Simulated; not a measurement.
The system is MgS3.

```
CELL_PARAMETERS angstrom
4.23063 0.00000 0.00000
0.00000 4.83045 0.00000
0.00000 0.00000 3.66443
ATOMIC_POSITIONS crystal
S 0.50000 0.50000 0.65472
S 0.00000 0.00000 0.34525
S 0.50000 0.00000 0.55686
Mg 0.00000 0.50000 0.10984
```

The cell comes from a database or a generator and needn't be the stable form of this composition.

Base run:

| Property | Result |
| --- | --- |
| Program | unnamed code |
| Functional | LDA |
| Potentials or basis | built-in PAW |
| Cutoff | 420 eV |
| Density cutoff | 1680 eV |
| k mesh | 6 × 6 × 7 |
| Occupations | fermi-dirac, width 0.05 eV |
| Spin | no spin polarisation |

Its results: pressure -3.5 GPa; largest force 0.047 eV/Å.

Question: The run is repeated on the same cell with these changes: functional from LDA to PBEsol. What comes out?

Answer: Pressure -1.8 GPa; largest force 0.058 eV/Å.

PBEsol binds less tightly than LDA, so the same cell stands under more pressure.

Caveats: the PAW data sets come from PBE, with cores solved anew for the run's functional, which leaves a small shift of forces and pressure.

Not every run made on this cell is shown here.

Wall time of the runs with 4 atoms in the input: LDA band structure, 19 s on 2 threads of Arm Neoverse V1; PBEsol band structure, 36 s on one thread of Intel Xeon at 2.3 GHz. Each time covers all that its run computed. The hosts were shared, so the times are rough. The program was a development build.
